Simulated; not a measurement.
# ScCuO2 (database structure): how the settings move a single-point run

Aim: see which settings change the result for ScCuO2 (database structure), by how much, and at what cost.

Method: reference: DFT PBE+U, plane waves, PAW, scalar-relativistic, collinear spin.

### Step 1. The structure to begin with

Symmetry: R-3m, No. 166, trigonal system. Conventional cell: a = 3.172 Å, b = 3.172 Å, c = 16.860 Å, α = 90.00°, β = 90.00°, γ = 120.00°. Around Sc (site symmetry -3m) lie 6 O at 2.10 Å. Around O (site symmetry 3m) lie 1 Cu at 1.77 Å and 3 Sc at 2.10 Å. Cu (site symmetry -3m) has 2 O at 1.77 Å as nearest neighbours.

As a file:

```cif
data_structure
_symmetry_space_group_name_H-M 'P 1'
_symmetry_Int_Tables_number 1
_cell_length_a 5.9109
_cell_length_b 5.9109
_cell_length_c 11.8218
_cell_angle_alpha 31.132
_cell_angle_beta 31.132
_cell_angle_gamma 31.132
_cell_volume 97.96
loop_
_atom_site_label
_atom_site_type_symbol
_atom_site_fract_x
_atom_site_fract_y
_atom_site_fract_z
_atom_site_occupancy
Sc1 Sc 0.50000 0.50000 0.25000 1
Sc2 Sc 0.50000 0.50000 0.75000 1
O1 O 0.10520 0.10520 0.05260 1
O2 O 0.10520 0.10520 0.55260 1
O3 O 0.89480 0.89480 0.44740 1
O4 O 0.89480 0.89480 0.94740 1
Cu1 Cu 0.00000 0.00000 0.00000 1
Cu2 Cu 0.00000 0.00000 0.50000 1
```

### Step 2. Reference

File input.yaml:

```yaml
crystal:
  lattice:
    - [1.58619817, 0.91578711, 5.61997091]
    - [-1.58619817, 0.91578711, 5.61997091]
    - [0.0, -3.66316818, 11.23994183]
  atoms:
    - { symbol: Sc, position: [0.5, 0.5, 0.25] }
    - { symbol: Sc, position: [0.5, 0.5, 0.75] }
    - { symbol: O, position: [0.1052, 0.1052, 0.0526] }
    - { symbol: O, position: [0.1052, 0.1052, 0.5526] }
    - { symbol: O, position: [0.8948, 0.8948, 0.4474] }
    - { symbol: O, position: [0.8948, 0.8948, 0.9474] }
    - { symbol: Cu, position: [0.0, 0.0, 0.0] }
    - { symbol: Cu, position: [0.0, 0.0, 0.5] }
kpoints:
  mp_grid: { grid: [7, 7, 4], shift: [0, 0, 0] }
magnetization:
  spin_polarized: true
scf:
  occupations: { method: fermi_dirac }
hamiltonian:
  pseudopotentials: { kind: paw }
  xc: pbe
  hubbard:
    projectors: all-electron-ortho-atomic
    sites: [{ species: Cu, l: d, u_eff: 5.66 }]
basis:
  ecutwfc: 420
output:
  forces: true
  stress: true
  eigenvalues: true
  write_density: true
  write_potential: true
  elf: true
  volumetric_format: npy
```

Started as:

```sh
$ dft run input.yaml --threads 1 --pin off --max-ram 2560MiB --backend cpu --events-out ev --progress --plain --runs-dir out
```

Standard output (excerpt; [...] marks lines left out):

```text
Warning: RAYON_NUM_THREADS=1 ignored (pool sized by the plan → 1); use --threads N
[...]
Sc: projections on atomic orbitals take those of the free atom [Ne] 3s2 3p6 3d1 4s2, of charge +0.00 (hamiltonian.pseudopotentials.projection_atoms); the dataset's partial waves leave at most 3.7e-7 of an orbital's norm unspanned inside its sphere
O: projections on atomic orbitals take those of the free atom [He] 2s2 2p4, of charge +0.00 (hamiltonian.pseudopotentials.projection_atoms); the dataset's partial waves leave at most 1.9e-8 of an orbital's norm unspanned inside its sphere
Cu: projections on atomic orbitals take those of the free atom [Ne] 3s2 3p6 3d10 4s1, of charge +0.00 (hamiltonian.pseudopotentials.projection_atoms); the dataset's partial waves leave at most 2.0e-6 of an orbital's norm unspanned inside its sphere
band count auto-derived: 52 (N_el = 84.0; filled up to band 42; 51 by the electrons, moments and atoms)
[...]
Pseudopotentials: kind: paw
Pseudopotential: Sc, paw, valence charge 11, recommended cutoff 420 eV (normal), Sc.paw
Pseudopotential: O, paw, valence charge 6, recommended cutoff 420 eV (normal), O.paw
Pseudopotential: Cu, paw, valence charge 19, recommended cutoff 420 eV (normal), Cu.paw
Functional definition: PBE
[...]
Crystal: 8 atoms, lattice volume = 97.965 Å³
[...]
SCF iter  13: F=-19798.953411 eV  HF=-19798.953411 eV  |F-HF|=4.88e-9  |Δ(HF+E_count)|=   1.16e-7  Δρ=1.58e-6 (↑1.58e-6 ↓1.58e-6)  dr2=1.01e-8  dr2_m=0.00e0  M=0.000 μB ∫|m|=0.000 μB  ethr=1.19e-10  ⟨swp⟩=13.0  Hψ=18849  notcnv=0
[...]
SCF converged after 13 iterations
Magnetization: 0.0000 μB (42.0000 up, 42.0000 down)
Absolute magnetization: 0.0000 μB (∫|ρ↑−ρ↓|)
Spin contamination: 0.0000 ħ² per cell (⟨S²⟩ above its minimum at these occupations)
Per-site moments (μB) at R_I (Å): [(0.0, 0.868079823115502), (0.0, 0.8680798231155024), (0.0, 0.7316359131354504), (0.0, 0.7316359131354502), (0.0, 0.7316359131354498), (0.0, 0.7316359131354498), (0.0, 0.7316359131354498), (0.0, 0.7316359131354498)]
Free energy (F): -19798.953411 eV
[...]
E sigma→0 (E₀):  -19798.953411 eV
Entropy (-TS):   -0.000000 eV (-0.000 meV/atom)
Fermi energy:    10.849722 eV
[...]
--- Forces (eV/Å), atoms counted from 1 ---
  atom   1  Sc     0.00000000     0.00000000     0.00000000
  atom   2  Sc     0.00000000     0.00000000    -0.00000000
  atom   3  O     -0.00000000    -0.00002034     1.47702149
  atom   4  O     -0.00000000    -0.00002034     1.47702149
  atom   5  O     -0.00000000     0.00002034    -1.47702149
  atom   6  O     -0.00000000     0.00002034    -1.47702149
  atom   7  Cu     0.00000000     0.00000000     0.00000000
  atom   8  Cu     0.00000000     0.00000000    -0.00000000
[...]
--- Stress (GPa, compression-positive) ---
        6.420262       0.000000      -0.000000
        0.000000       6.420215       0.000260
       -0.000000       0.000260      21.199589
  P = ⅓ Tr σ = 11.3467 GPa (113.467 kbar)
--- Band table (eV; the first three rows and the last of 120) ---
[...]
Occupation matrices written to <dir>
```

It took 31 s on 1 thread of an x86-64 CPU, shared host; peak memory 0.89 GiB.

### Step 3. Changed: mp_grid.shift [0.5, 0.5, 0.5], ecutrho_ratio 4

input.yaml: that of step 2 with these lines changed.

```diff
@@ -15,3 +15,3 @@
 kpoints:
-  mp_grid: { grid: [7, 7, 4], shift: [0, 0, 0] }
+  mp_grid: { grid: [7, 7, 4], shift: [0.5, 0.5, 0.5] }
 magnetization:
@@ -28,2 +28,3 @@
   ecutwfc: 420
+  ecutrho_ratio: 4
 output:
@@ -32,5 +33 @@
   eigenvalues: true
-  write_density: true
-  write_potential: true
-  elf: true
-  volumetric_format: npy
```

Started as:

```sh
$ dft run input.yaml --threads 1 --pin off --max-ram 2560MiB --backend cpu --events-out ev --progress --plain --runs-dir out
```

Standard output (excerpt; [...] marks lines left out):

```text
Warning: RAYON_NUM_THREADS=1 ignored (pool sized by the plan → 1); use --threads N
[...]
Sc: projections on atomic orbitals take those of the free atom [Ne] 3s2 3p6 3d1 4s2, of charge +0.00 (hamiltonian.pseudopotentials.projection_atoms); the dataset's partial waves leave at most 3.7e-7 of an orbital's norm unspanned inside its sphere
O: projections on atomic orbitals take those of the free atom [He] 2s2 2p4, of charge +0.00 (hamiltonian.pseudopotentials.projection_atoms); the dataset's partial waves leave at most 1.9e-8 of an orbital's norm unspanned inside its sphere
Cu: projections on atomic orbitals take those of the free atom [Ne] 3s2 3p6 3d10 4s1, of charge +0.00 (hamiltonian.pseudopotentials.projection_atoms); the dataset's partial waves leave at most 2.0e-6 of an orbital's norm unspanned inside its sphere
band count auto-derived: 52 (N_el = 84.0; filled up to band 42; 51 by the electrons, moments and atoms)
[...]
Free energy (F): -19798.953409 eV
[...]
E sigma→0 (E₀):  -19798.953409 eV
Entropy (-TS):   -0.000000 eV (-0.000 meV/atom)
Fermi energy:    10.849879 eV
[...]
--- Forces (eV/Å), atoms counted from 1 ---
  atom   1  Sc     0.00000000     0.00000000     0.00000000
  atom   2  Sc     0.00000000     0.00000000     0.00000000
  atom   3  O      0.00000000    -0.00005495     1.47706583
  atom   4  O      0.00000000    -0.00005495     1.47706583
  atom   5  O      0.00000000     0.00005495    -1.47706583
  atom   6  O      0.00000000     0.00005495    -1.47706583
  atom   7  Cu     0.00000000     0.00000000     0.00000000
  atom   8  Cu    -0.00000000     0.00000000     0.00000000
[...]
--- Stress (GPa, compression-positive) ---
        6.420024       0.000000      -0.000000
        0.000000       6.420351       0.000325
       -0.000000       0.000325      21.199183
  P = ⅓ Tr σ = 11.3465 GPa (113.465 kbar)
--- Band table (eV; the first three rows and the last of 112) ---
[...]
Occupation matrices written to <dir>
```

Wall time 28 s (1 thread of an x86-64 CPU, shared host); peak memory 0.88 GiB.

Changing the k-point mesh hardly moves the energy: 0.0 meV/atom.

### Step 4. Changed: xc_grid 1

input.yaml: that of step 2 with these lines changed.

```diff
@@ -28,2 +28,3 @@
   ecutwfc: 420
+  xc_grid: 1
 output:
@@ -32,5 +33 @@
   eigenvalues: true
-  write_density: true
-  write_potential: true
-  elf: true
-  volumetric_format: npy
```

Started as:

```sh
$ dft run input.yaml --threads 1 --pin off --max-ram 2560MiB --backend cpu --events-out ev --progress --plain --runs-dir out
```

Standard output (excerpt; [...] marks lines left out):

```text
Warning: RAYON_NUM_THREADS=1 ignored (pool sized by the plan → 1); use --threads N
[...]
Sc: projections on atomic orbitals take those of the free atom [Ne] 3s2 3p6 3d1 4s2, of charge +0.00 (hamiltonian.pseudopotentials.projection_atoms); the dataset's partial waves leave at most 3.7e-7 of an orbital's norm unspanned inside its sphere
O: projections on atomic orbitals take those of the free atom [He] 2s2 2p4, of charge +0.00 (hamiltonian.pseudopotentials.projection_atoms); the dataset's partial waves leave at most 1.9e-8 of an orbital's norm unspanned inside its sphere
Cu: projections on atomic orbitals take those of the free atom [Ne] 3s2 3p6 3d10 4s1, of charge +0.00 (hamiltonian.pseudopotentials.projection_atoms); the dataset's partial waves leave at most 2.0e-6 of an orbital's norm unspanned inside its sphere
band count auto-derived: 52 (N_el = 84.0; filled up to band 42; 51 by the electrons, moments and atoms)
[...]
Free energy (F): -19798.953652 eV
[...]
E sigma→0 (E₀):  -19798.953652 eV
Entropy (-TS):   -0.000000 eV (-0.000 meV/atom)
Fermi energy:    10.849725 eV
[...]
--- Forces (eV/Å), atoms counted from 1 ---
  atom   1  Sc     0.00000000     0.00000000     0.00000000
  atom   2  Sc     0.00000000     0.00000000     0.00000000
  atom   3  O      0.00000000    -0.00007250     1.47603593
  atom   4  O      0.00000000    -0.00007250     1.47603593
  atom   5  O     -0.00000000     0.00007250    -1.47603593
  atom   6  O     -0.00000000     0.00007250    -1.47603593
  atom   7  Cu     0.00000000    -0.00000000    -0.00000000
  atom   8  Cu     0.00000000     0.00000000     0.00000000
[...]
--- Stress (GPa, compression-positive) ---
        6.420639       0.000000      -0.000000
        0.000000       6.420628      -0.000006
       -0.000000      -0.000006      21.201074
  P = ⅓ Tr σ = 11.3474 GPa (113.474 kbar)
--- Band table (eV; the first three rows and the last of 120) ---
[...]
Occupation matrices written to <dir>
```

It took 29 s on 1 thread of an x86-64 CPU, shared host; peak memory 0.88 GiB.

Changing the numerical grids hardly moves the energy: 0.0 meV/atom.

### Step 5. Changing settings: chi_scale 0.0

input.yaml: that of step 2 with these lines changed.

```diff
@@ -20,2 +20,3 @@
   occupations: { method: fermi_dirac }
+  initial_density: { chi_scale: 0.0 }
 hamiltonian:
@@ -32,5 +33 @@
   eigenvalues: true
-  write_density: true
-  write_potential: true
-  elf: true
-  volumetric_format: npy
```

Started as:

```sh
$ dft run input.yaml --threads 1 --pin off --max-ram 2560MiB --backend cpu --events-out ev --progress --plain --runs-dir out
```

Standard output (excerpt; [...] marks lines left out):

```text
Warning: RAYON_NUM_THREADS=1 ignored (pool sized by the plan → 1); use --threads N
[...]
Sc: projections on atomic orbitals take those of the free atom [Ne] 3s2 3p6 3d1 4s2, of charge +0.00 (hamiltonian.pseudopotentials.projection_atoms); the dataset's partial waves leave at most 3.7e-7 of an orbital's norm unspanned inside its sphere
O: projections on atomic orbitals take those of the free atom [He] 2s2 2p4, of charge +0.00 (hamiltonian.pseudopotentials.projection_atoms); the dataset's partial waves leave at most 1.9e-8 of an orbital's norm unspanned inside its sphere
Cu: projections on atomic orbitals take those of the free atom [Ne] 3s2 3p6 3d10 4s1, of charge +0.00 (hamiltonian.pseudopotentials.projection_atoms); the dataset's partial waves leave at most 2.0e-6 of an orbital's norm unspanned inside its sphere
band count auto-derived: 52 (N_el = 84.0; filled up to band 42; 51 by the electrons, moments and atoms)
[...]
Free energy (F): -19798.953411 eV
[...]
E sigma→0 (E₀):  -19798.953411 eV
Entropy (-TS):   -0.000000 eV (-0.000 meV/atom)
Fermi energy:    10.849697 eV
[...]
--- Forces (eV/Å), atoms counted from 1 ---
  atom   1  Sc     0.00000000     0.00000000     0.00000000
  atom   2  Sc     0.00000000     0.00000000     0.00000000
  atom   3  O      0.00000000    -0.00002043     1.47704656
  atom   4  O      0.00000000    -0.00002043     1.47704656
  atom   5  O      0.00000000     0.00002043    -1.47704656
  atom   6  O      0.00000000     0.00002043    -1.47704656
  atom   7  Cu     0.00000000     0.00000000     0.00000000
  atom   8  Cu     0.00000000     0.00000000     0.00000000
[...]
--- Stress (GPa, compression-positive) ---
        6.419893       0.000000      -0.000000
        0.000000       6.419846       0.000261
       -0.000000       0.000261      21.199188
  P = ⅓ Tr σ = 11.3463 GPa (113.463 kbar)
--- Band table (eV; the first three rows and the last of 120) ---
[...]
Occupation matrices written to <dir>
```

It took 30 s on 1 thread of an x86-64 CPU, shared host; peak memory 0.91 GiB.

With the changed start the energy agrees within 0.5 meV/atom.

### Step 6. A run with other settings

input.yaml: that of step 2 with these lines changed.

```diff
@@ -2,5 +2,5 @@
   lattice:
-    - [1.58619817, 0.91578711, 5.61997091]
-    - [-1.58619817, 0.91578711, 5.61997091]
-    - [0.0, -3.66316818, 11.23994183]
+    - [1.11033872, 0.64105098, 3.93397964]
+    - [-1.11033872, 0.64105098, 3.93397964]
+    - [0.0, -2.56421773, 7.86795928]
   atoms:
@@ -20,2 +20,3 @@
   occupations: { method: fermi_dirac }
+  max_iter: 80
 hamiltonian:
@@ -32,5 +33 @@
   eigenvalues: true
-  write_density: true
-  write_potential: true
-  elf: true
-  volumetric_format: npy
```

Started as:

```sh
$ dft run input.yaml --threads 1 --pin off --max-ram 2560MiB --backend cpu --events-out ev --progress --plain --runs-dir out
```

Standard output (excerpt; [...] marks lines left out):

```text
Warning: RAYON_NUM_THREADS=1 ignored (pool sized by the plan → 1); use --threads N
[...]
Sc: projections on atomic orbitals take those of the free atom [Ne] 3s2 3p6 3d1 4s2, of charge +0.00 (hamiltonian.pseudopotentials.projection_atoms); the dataset's partial waves leave at most 3.7e-7 of an orbital's norm unspanned inside its sphere
O: projections on atomic orbitals take those of the free atom [He] 2s2 2p4, of charge +0.00 (hamiltonian.pseudopotentials.projection_atoms); the dataset's partial waves leave at most 1.9e-8 of an orbital's norm unspanned inside its sphere
Cu: projections on atomic orbitals take those of the free atom [Ne] 3s2 3p6 3d10 4s1, of charge +0.00 (hamiltonian.pseudopotentials.projection_atoms); the dataset's partial waves leave at most 2.0e-6 of an orbital's norm unspanned inside its sphere
band count auto-derived: 52 (N_el = 84.0; filled up to band 42; 51 by the electrons, moments and atoms)
[...]
Free energy (F): -19659.456276 eV
[...]
E sigma→0 (E₀):  -19659.454893 eV
Entropy (-TS):   -0.002767 eV (-0.346 meV/atom)
Fermi energy:    38.736734 eV
[...]
--- Forces (eV/Å), atoms counted from 1 ---
  atom   1  Sc     0.00000000     0.00000000     0.00000000
  atom   2  Sc     0.00000000     0.00000000     0.00000000
  atom   3  O      0.00000000     0.08590184    15.52831800
  atom   4  O      0.00000000     0.08590184    15.52831800
  atom   5  O      0.00000000    -0.08590184   -15.52831800
  atom   6  O      0.00000000    -0.08590184   -15.52831800
  atom   7  Cu     0.00000000    -0.00000000    -0.00000000
  atom   8  Cu     0.00000000     0.00000000     0.00000000
[...]
--- Stress (GPa, compression-positive) ---
     1316.621318       0.000000       0.000000
        0.000000    1314.006458      -0.930879
        0.000000      -0.930867    2221.031020
  P = ⅓ Tr σ = 1617.2196 GPa (16172.196 kbar)
--- Band table (eV; the first three rows and the last of 120) ---
[...]
Occupation matrices written to <dir>
```

It took 17 s on 1 thread of an x86-64 CPU, shared host; peak memory 0.59 GiB.

### Step 7. Can this result be trusted?

The program finished normally, with warnings (no starting moments). It gives a pressure of 1617 GPa and a largest force of 15.5 eV/Å, far from the sound run.

All distances are much too short, so cores begin to overlap. The shortest distance in the input is 1.24 Å, between atoms 5 (O) and 8 (Cu).

Fix: restore the intended size.

Changing the structure moves the energy by +17.44 eV/atom, and the pressure goes from 11.3 to 1617.2 GPa, the gap on the mesh goes from 3.00 to 0.51 eV and the largest force goes from 1.48 to 15.53 eV/Å.

### Step 8. Side by side

```csv
run,ending,energy change,pressure (GPa),gap (eV),force (eV/Å),cycles,time
reference,converged,0,11.3,3.00,1.48,13,31 s
"1: mp_grid.shift [0.5, 0.5, 0.5], ecutrho_ratio 4",converged,0.0 meV/atom,11.3,3.01,1.48,13,28 s
2: xc_grid 1,converged,0.0 meV/atom,11.3,3.00,1.48,13,29 s
3: chi_scale 0.0,converged,0.0 meV/atom,11.3,3.00,1.48,14,30 s
4: structure,converged,+17.44 eV/atom,1617.2,0.51,15.53,12,17 s
```

Times don't compare one to one where runs were asked for different outputs or read a saved state (see the inputs); cycles may leave out searches for a lower state.

Residual by cycle in the longest SCF loop of each run; runs are numbered as in the table. The quantity is the density residual dr2, in eV.

```csv
cycle,reference,run 1,run 2,run 3,run 4
1,2.4,2.4,2.4,35.4,59
2,0.926,0.926,0.926,6.61,25.3
3,0.874,0.874,0.874,1.96,1.98
5,0.274,0.274,0.274,0.529,0.131
6,0.0076,0.00765,0.00759,0.288,0.0464
7,5.9e-4,6.2e-4,5.9e-4,0.142,0.0874
8,9.1e-4,7.4e-4,9.1e-4,0.0302,0.0323
9,7.2e-4,8.4e-4,7.2e-4,0.00258,3.8e-4
10,8.6e-5,5.2e-5,8.6e-5,3.4e-4,4.6e-5
12,3.7e-7,2.8e-7,3.7e-7,1.0e-5,2.9e-8
13,1.0e-8,1.1e-8,1.0e-8,1.7e-7,-
14,-,-,-,3.9e-8,-
```

Of the converged runs whose energies compare with the reference's, none moves it noticeably.
